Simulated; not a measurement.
Geometry optimisation: input, command and trajectory.

```yaml
crystal:
  lattice:
    - [5.8129367118, -1.8551665411, 0.0]
    - [5.8129367118, 1.8551665411, 0.0]
    - [-0.8037508972, 0.0, 4.8052545811]
  atoms:
    - { symbol: Co, position: [0.0, 0.0, 0.0] }
    - { symbol: Co, position: [0.0, 0.0, 0.5] }
    - { symbol: Co, position: [0.80444698, 0.80444698, 0.67455549] }
    - { symbol: Co, position: [0.19555301, 0.19555301, 0.32544451] }
    - { symbol: Ge, position: [0.8163345, 0.8163345, 0.18169507] }
    - { symbol: Ge, position: [0.18366549, 0.18366549, 0.81830493] }
    - { symbol: Ge, position: [0.56983744, 0.56983744, 0.28241055] }
    - { symbol: Ge, position: [0.43016256, 0.43016256, 0.71758945] }
basis:
  ecutwfc: 500
kpoints:
  mp_grid: { grid: [10, 10, 8] }
hamiltonian:
  xc: r2scan
scf:
  occupations: { method: gaussian, width: 0.1 }
output:
  forces: true
  stress: true
  eigenvalues: true
relax:
  adjacent_minimum: "off"
  f_tol: 0.005
  max_steps: 80
  cell: { stress_tol: 0.05 }
```

```bash
dft run input.yaml --threads 2 --pin off --max-ram 5120MiB --backend cpu --events-out ev --progress --plain --runs-dir out
```

All numbers below come from DFT r2SCAN, scalar-relativistic, plane waves, PAW.

Of 6 frames 5 are shown, positions in Å and forces in eV/Å; the SCF threshold varies from step to step. Steps run on the plane waves of an earlier cell, with a Pulay correction in the pressure. The basis is chosen afresh for the last frame, the zero of the energies, and at times for earlier ones too; energy and pressure step there, also at an unchanged geometry. The mark taken_back stands on steps that the optimiser undid. Spin polarisation was left out; whether the Co atoms would carry moments isn't shown by this run.

```xyz
8
Lattice="5.8129 -1.8552 0.0000 5.8129 1.8552 0.0000 -0.8038 0.0000 4.8053" Properties=species:S:1:pos:R:3:forces:R:3 pbc="T T T" step=1 free_energy_over_end_meV_per_atom=0.32 pressure_GPa=0.05
Co    0.0000    0.0000    0.0000    0.0000    0.0000    0.0000
Co   -0.4019    0.0000    2.4026    0.0000    0.0000    0.0000
Co    8.8102    0.0000    3.2414   -0.0288    0.0000   -0.0234
Co    2.0119    0.0000    1.5638    0.0288    0.0000    0.0234
Ge    9.3446    0.0000    0.8731    0.0262    0.0000   -0.0063
Ge    1.4776    0.0000    3.9322   -0.0262    0.0000    0.0063
Ge    6.3979    0.0000    1.3571   -0.0865    0.0000   -0.0840
Ge    4.4243    0.0000    3.4482    0.0865    0.0000    0.0840
8
Lattice="5.8051 -1.8567 0.0045 5.8051 1.8567 0.0045 -0.7990 0.0000 4.8077" Properties=species:S:1:pos:R:3:forces:R:3 pbc="T T T" step=2 free_energy_over_end_meV_per_atom=0.10 pressure_GPa=0.02
Co    0.0000    0.0000    0.0000    0.0000    0.0000    0.0000
Co   -0.3995    0.0000    2.4039    0.0000    0.0000    0.0000
Co    8.8013    0.0000    3.2502   -0.0208    0.0000   -0.0160
Co    2.0101    0.0000    1.5664    0.0208    0.0000    0.0160
Ge    9.3330    0.0000    0.8808    0.0000    0.0000    0.0082
Ge    1.4784    0.0000    3.9358    0.0000    0.0000   -0.0082
Ge    6.3853    0.0000    1.3570   -0.0526    0.0000   -0.0386
Ge    4.4260    0.0000    3.4596    0.0526    0.0000    0.0386
8
Lattice="5.8017 -1.8576 0.0101 5.8017 1.8576 0.0101 -0.7938 0.0000 4.8093" Properties=species:S:1:pos:R:3:forces:R:3 pbc="T T T" step=3 free_energy_over_end_meV_per_atom=0.01 pressure_GPa=0.00
Co    0.0000    0.0000    0.0000    0.0000    0.0000    0.0000
Co   -0.3969    0.0000    2.4047    0.0000    0.0000    0.0000
Co    8.7999    0.0000    3.2607   -0.0020    0.0000   -0.0013
Co    2.0096    0.0000    1.5688    0.0020    0.0000    0.0013
Ge    9.3271    0.0000    0.8921   -0.0109    0.0000    0.0061
Ge    1.4824    0.0000    3.9374    0.0109    0.0000   -0.0061
Ge    6.3757    0.0000    1.3580   -0.0036    0.0000   -0.0006
Ge    4.4338    0.0000    3.4715    0.0036    0.0000    0.0006
8
Lattice="5.8047 -1.8569 0.0133 5.8047 1.8569 0.0133 -0.7916 0.0000 4.8096" Properties=species:S:1:pos:R:3:forces:R:3 pbc="T T T" step=4 free_energy_over_end_meV_per_atom=0.01 pressure_GPa=-0.01 taken_back
Co    0.0000    0.0000    0.0000    0.0000    0.0000    0.0000
Co   -0.3958    0.0000    2.4048    0.0000    0.0000    0.0000
Co    8.8077    0.0000    3.2682   -0.0059    0.0000   -0.0130
Co    2.0101    0.0000    1.5681    0.0059    0.0000    0.0130
Ge    9.3309    0.0000    0.8997    0.0053    0.0000   -0.0023
Ge    1.4869    0.0000    3.9366   -0.0053    0.0000    0.0023
Ge    6.3783    0.0000    1.3606   -0.0010    0.0000   -0.0035
Ge    4.4394    0.0000    3.4757    0.0010    0.0000    0.0035
8
Lattice="5.8033 -1.8571 0.0116 5.8033 1.8571 0.0116 -0.7928 0.0000 4.8093" Properties=species:S:1:pos:R:3:forces:R:3 pbc="T T T" step=6 free_energy_over_end_meV_per_atom=0.00 pressure_GPa=0.00
Co    0.0000    0.0000    0.0000    0.0000    0.0000    0.0000
Co   -0.3964    0.0000    2.4047    0.0000    0.0000    0.0000
Co    8.8037    0.0000    3.2636    0.0006    0.0000    0.0007
Co    2.0101    0.0000    1.5690   -0.0006    0.0000   -0.0007
Ge    9.3289    0.0000    0.8956    0.0003    0.0000    0.0003
Ge    1.4849    0.0000    3.9369   -0.0003    0.0000   -0.0003
Ge    6.3770    0.0000    1.3590   -0.0001    0.0000    0.0003
Ge    4.4368    0.0000    3.4736    0.0001    0.0000   -0.0003
```

It took 17 min on 2 threads of AMD EPYC 7R43 64-Core Processor (Zen 3), on a shared host, peak memory 1.9 GiB.